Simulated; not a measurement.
Set up this calculation, as the native input.

| Item | Value |
| --- | --- |
| Task | band structure |
| Functional | PBEsol |
| Potentials or basis | all-electron LAPW, relativistic spinors |
| Cutoff | 264 eV (chosen from the basis error) |
| Basis error allowed | 0.002 eV/atom |
| k mesh | 6 × 6 × 4 |
| Occupations | fermi-dirac, width 0.05 eV |
| Spin | spin-orbit coupling, no magnetisation |

The system is TePdSe.

```
Te Pd Se
1.0
     3.92744    0.00000    0.00000
    -1.96372    3.40126    0.00000
     0.00000    0.00000    5.02889
Te Pd Se
1 1 1
Cartesian
  0.0000 0.0000 3.6739
  0.0000 2.2675 0.0448
  1.9637 1.1338 1.3102
```

The cell comes from a database or a generator and needn't be the stable form of this composition.

One way to write it, as run:

input.yaml

```yaml
crystal:
  lattice:
    - [3.9274424298, 0.0, 0.0]
    - [-1.9637212149, 3.4012649161, 0.0]
    - [0.0, 0.0, 5.02889425]
  atoms:
    - { symbol: Te, position: [0.0, 0.0, 0.73054879] }
    - { symbol: Pd, position: [0.3333333333, 0.6666666667, 0.00891063] }
    - { symbol: Se, position: [0.6666666667, 0.3333333333, 0.26054058] }
kpoints:
  mp_grid: { grid: [6, 6, 4] }
  band_path:
    path:
      - [0.0, 0.0, 0.0]
      - [0.5, 0.0, 0.0]
      - [0.3333333333, 0.3333333333, 0.0]
      - [0.0, 0.0, 0.0]
      - [0.0, 0.0, 0.5]
      - [0.5, 0.0, 0.5]
      - [0.3333333333, 0.3333333333, 0.5]
      - [0.0, 0.0, 0.5]
    npoints: 12
scf:
  occupations: { method: fermi_dirac, width: 0.05 }
hamiltonian:
  xc: pbesol
  pseudopotentials: { kind: all_electron, lapw: { basis_error: 0.002 } }
magnetization:
  noncollinear: true
  spin_orbit: true
output:
  forces: true
  stress: true
  eigenvalues: true
```

Potentials or basis: all-electron LAPW, relativistic spinors.

Run with:

```console
$ dft run input.yaml --threads 2 --pin off --max-ram 8192MiB --backend cpu --events-out ev --progress --plain --runs-dir out
```

Results of the run:

| Item | Value |
| --- | --- |
| Pressure | -2.8 GPa |
| Largest force | 0.149 eV/Å |
| Band gap along the path | none (metal or under the smearing width) |

Caveat: the k mesh is thin for a metal, which can move the energy by tens of meV per atom.

It took 3.1 min on 2 threads of Arm Neoverse V1, on a shared host, peak memory 0.76 GiB.
